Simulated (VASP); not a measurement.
A calculation with VASP 6.6.1 of TiSe (ASE script, Cartesian positions):

Contents of run.py:

```python
from ase.calculators.vasp import Vasp
from ase.dft.bandgap import bandgap
from ase.io import read

atoms = read('TiSe.xyz')
calc = Vasp(
    directory='calc',
    xc='pbe',
    pp='PBE',
    setups='recommended',
    prec='Accurate',
    encut=520,
    ediff=1e-07,
    ismear=0,
    sigma=0.02,
    lreal=False,
    lasph=True,
    nelm=100,
    algo='Fast',
    isif=2,
    lwave=False,
    lcharg=True,
    lelf=True,
    lvhar=True,
    kpts=[9, 9, 5],
    gamma=True,
    nbands=26,
)
atoms.calc = calc

print('energy (eV):', atoms.get_potential_energy())
print('free energy (eV):', atoms.get_potential_energy(force_consistent=True))
print('forces (eV/A):')
print(atoms.get_forces())
print('stress (eV/A^3, Voigt):', atoms.get_stress())
print('Fermi level (eV):', calc.get_fermi_level())
gap, top, bottom = bandgap(calc)
print('band gap (eV):', gap, 'from (spin, k, band)', top, 'to', bottom)
```

TiSe.xyz

```xyz
4
Lattice="3.5590000000 0.0000000000 0.0000000000 -1.7795000000 3.0821844121 0.0000000000 0.0000000000 0.0000000000 6.2200000000" Properties=species:S:1:pos:R:3 pbc="T T T"
Se     1.7795000002      1.0273948039      4.6650000000
Se    -0.0000000002      2.0547896082      1.5550000000
Ti     0.0000000000      0.0000000000      3.1100000000
Ti     0.0000000000      0.0000000000      0.0000000000
```

Potentials or basis: VASP PAW PBE potentials, release 64 (Se, Ti_sv).

The run is started by

```console
$ python run.py
```

Task: Write the same calculation in another form: native input, structure from a POSCAR.

Result: As run:

File INCAR:

```
SYSTEM = TiSe
  ALGO = Normal
  EDIFF = 1E-6
  ENCUT = 520
  GGA = PE
  ISIF = 2
  ISMEAR = 0
  LASPH = .True.
  LCHARG = .True.
  LELF = .True.
  LREAL = .False.
  LVHAR = .True.
  LWAVE = .False.
  NBANDS = 26
  NELM = 100
  PREC = Accurate
  SIGMA = 0.02
```

File KPOINTS:

```
k-points
0
Gamma
  9 9 5
  0 0 0
```

POSCAR

```
TiSe
1.0
    3.5590000000      0.0000000000      0.0000000000
   -1.7795000000      3.0821844121      0.0000000000
    0.0000000000      0.0000000000      6.2200000000
Se Ti
2 2
Direct
    0.6666666667      0.3333333333      0.7500000000
    0.3333333333      0.6666666667      0.2500000000
    0.0000000000      0.0000000000      0.5000000000
    0.0000000000      0.0000000000      0.0000000000
```

Potentials or basis: VASP PAW PBE potentials, release 64 (Se, Ti_sv).

Command:

```bash
$ cat potpaw_PBE.64/Se/POTCAR potpaw_PBE.64/Ti_sv/POTCAR > POTCAR
$ mpirun -np 1 vasp_std > vasp.out
```

Both were run:

|  | ASE script, Cartesian positions | native input, structure from a POSCAR |
| --- | --- | --- |
| Pressure | 4.7 GPa | 4.7 GPa |
| Band gap on the k mesh | none (metal or under the smearing width) | none (metal or under the smearing width) |

Keys that steer only the numerical path or the files written may differ.

Of two timed runs behind this (PBE single point; inputs of 4 atoms), the shorter took 61 s of wall time and the longer 4.8 min, on one MPI rank of Intel Xeon Platinum 8488C (Sapphire Rapids). The hosts were shared with other jobs.
